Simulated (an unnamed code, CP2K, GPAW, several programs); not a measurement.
**MgO2H2 (P-3m1): methods side by side**

MgO2H2 (P-3m1) from a database of computed structures, relaxed with r2SCAN+rVV10 in the unnamed code, was computed with several methods. The symmetry is P-3m1 (No. 164, trigonal); conventional cell a = 3.134 Å, c = 4.613 Å, 7.85 Å³ an atom. Around Mg lie 6 O at 2.09 Å; around H lie 1 O at 0.96 Å; around O lie 1 H at 0.96 Å and 3 Mg at 2.09 Å. (Simulation; spin polarisation is off.)

Space group P-3m1 (No. 164). a = 3.134 Å, b = 3.134 Å, c = 4.613 Å, α = 90.00°, β = 90.00°, γ = 120.00°

| atom | site | symmetry | x | y | z |
| --- | --- | --- | --- | --- | --- |
| Mg | 1a | -3m. | 0.0000 | 0.0000 | 0.0000 |
| H | 2d | 3m. | 0.3333 | 0.6667 | 0.5667 |
| O | 2d | 3m. | 0.3333 | 0.6667 | 0.7751 |

Gaps and times are for a single point on this cell; volume and bulk modulus come from each method's own relaxation or energy curve at fixed shape, which is too stiff where a cell has free coordinates or axes. Times are rough, from shared hosts (Arm Neoverse V1), and each method has its own mesh and cell size. A double dagger marks a value from a curve with shape and coordinates held. Gaps from k meshes are read at a limited set of points (mesh, symmetry points, PBE's band edges), so each method's own least gap may be somewhat smaller. Minimal bases can be far off for gaps. Curves at held shape can't give the bulk modulus of a layered or molecular crystal, so none is listed. GLLB-SC's gap includes the derivative discontinuity. d marks a direct gap, i an indirect one (no mark: not told apart), a dash a value that wasn't computed or didn't pass its checks.

| method | kind | gap (eV) | own volume (Å³/atom) | bulk modulus (GPa) | atoms computed | processor time |
| --- | --- | --- | --- | --- | --- | --- |
| light PBE (260 eV, its own mesh) | light plane-wave | 4.39 d | – | – | 5 | 1.2 s |
| PBE | semilocal | 4.60 d | – | – | 5 | 11 s |
| PBE/SZV (CP2K) | small basis | 3.88 d | – | – | 5 | – |
| r2SCAN | semilocal | 5.32 d | – | – | 5 | 23 s |
| GLLB-SC (GPAW) | model potential | 8.18 | – | – | 5 | – |
| PBE/DZVP (CP2K) | small basis | 4.61 d | – | – | 5 | – |

Against r2SCAN (5.32 eV) the nearest gap at the points sampled is that of PBE/DZVP (CP2K) (-0.71 eV) and the farthest that of GLLB-SC (GPAW) (+2.86 eV). r2SCAN is only a yardstick of convenience: semilocal gaps usually lie below measured ones, which GLLB-SC and hybrids aim to mend.
